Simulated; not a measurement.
# KCaF3 from KF and CaF2: a reaction energy

With the program through its Python package.

The cells in order, each with its output:

**Cell 1**
```python
from collections import Counter
import warnings

import dft as az
import numpy as np
from pymatgen.analysis.reaction_calculator import ComputedReaction
from pymatgen.entries.computed_entries import ComputedEntry

PHASES = {
    'KCaF3 Pm-3m': (
        [(4.48173, 0.0, 0.0), (0.0, 4.48173, 0.0), (0.0, 0.0, 4.48173)],
        [
            ('K', (0.5, 0.5, 0.5)),
            ('Ca', (0.0, 0.0, 0.0)),
            ('F', (0.0, 0.5, 0.0)),
            ('F', (0.0, 0.0, 0.5)),
            ('F', (0.5, 0.0, 0.0)),
        ],
    ),
    'KF Fm-3m': (
        [(0.0, 2.67185, 2.67185), (2.67185, 0.0, 2.67185), (2.67185, 2.67185, 0.0)],
        [
            ('K', (0.0, 0.0, 0.0)),
            ('F', (0.5, 0.5, 0.5)),
        ],
    ),
    'CaF2 Fm-3m': (
        [(0.0, 2.731, 2.731), (2.731, 0.0, 2.731), (2.731, 2.731, 0.0)],
        [
            ('Ca', (0.0, 0.0, 0.0)),
            ('F', (0.25, 0.25, 0.25)),
            ('F', (0.75, 0.75, 0.75)),
        ],
    ),
}
```

**Cell 2**
```python
def build(vectors, sites):
    crystal = az.Crystal(lattice=az.Lattice.of(vectors))
    for symbol, position in sites:
        crystal = crystal.atom(symbol, position)
    return crystal


def solve(name, crystal):
    calc = (
        crystal.calculation()
        .functional('lda')
        .basis(47 * az.Ry)
        .eigensolver('davidson', mixed_precision=False)
        .scf(tolerance=1e-06, extra_bands=12)
        .kpoints(spacing=0.4)  # sampling of the Brillouin zone
        .occupations('gaussian', width=0.02)  # smearing steadies the SCF of a metal
        .stress()  # GPa
    )
    calc = calc.relax(force_tolerance=0.02, max_steps=60, cell=True)
    return calc.run(threads=1, backend='cpu')
```

**Cell 3**
```python
def counts(outcome):
    return Counter(site.symbol for site in outcome.lattice.sites)


def volume_per_atom(outcome):
    return abs(np.linalg.det(outcome.lattice.cell_ang)) / len(outcome.lattice.sites)

warnings.simplefilter('ignore', az.DeckWarning)

phases = {name: build(*cell) for name, cell in PHASES.items()}

done = {}
for name, crystal in phases.items():
    done[name] = solve(name, crystal)
    print(f'{name}: {done[name].report["energy_sigma0_ev"]:.4f} eV, {len(done[name].lattice.sites)} atoms')
```
Output:
```text
KCaF3 Pm-3m: -5659.1504 eV, 5 atoms
KF Fm-3m: -2292.7865 eV, 2 atoms
CaF2 Fm-3m: -3366.6712 eV, 3 atoms
```

**Cell 4**
```python
entry = {name: ComputedEntry(dict(counts(o)), o.report['energy_sigma0_ev']) for name, o in done.items()}
reaction = ComputedReaction([entry['KF Fm-3m'], entry['CaF2 Fm-3m']], [entry['KCaF3 Pm-3m']])
reaction.normalize_to(entry['KCaF3 Pm-3m'].composition.reduced_composition)
print(reaction)
print('energy per formula unit of the product:', round(reaction.calculated_reaction_energy, 4), 'eV')
for name, o in done.items():
    print(f'  {name:18s} {volume_per_atom(o):7.3f} A^3/atom')
```
Output:
```text
KF + CaF2 -> KCaF3
energy per formula unit of the product: 0.3073 eV
  KCaF3 Pm-3m         16.131 A^3/atom
  KF Fm-3m            17.205 A^3/atom
  CaF2 Fm-3m          12.588 A^3/atom
```

Notes:
- The settings weren't tested for convergence.
- The program warned that this SCF threshold is loose for forces or stresses.
- The cells come from databases of deposited and of computed structures, and not all need be stable phases.
- The reactants and the product are the structures named, not necessarily the lowest of each compound, so sign and change of volume hang on that choice. A semilocal functional's error on such energies is often 0.05 to 0.1 eV an atom, and 0.1 to 0.3 eV against gases such as O2 or F2.
- The script silences the warnings on its input, which a real study should read.
- Finished in 17 s on 1 thread of Intel(R) Xeon(R) Platinum 8488C (Sapphire Rapids), with other jobs on the host, peak memory 0.57 GiB.
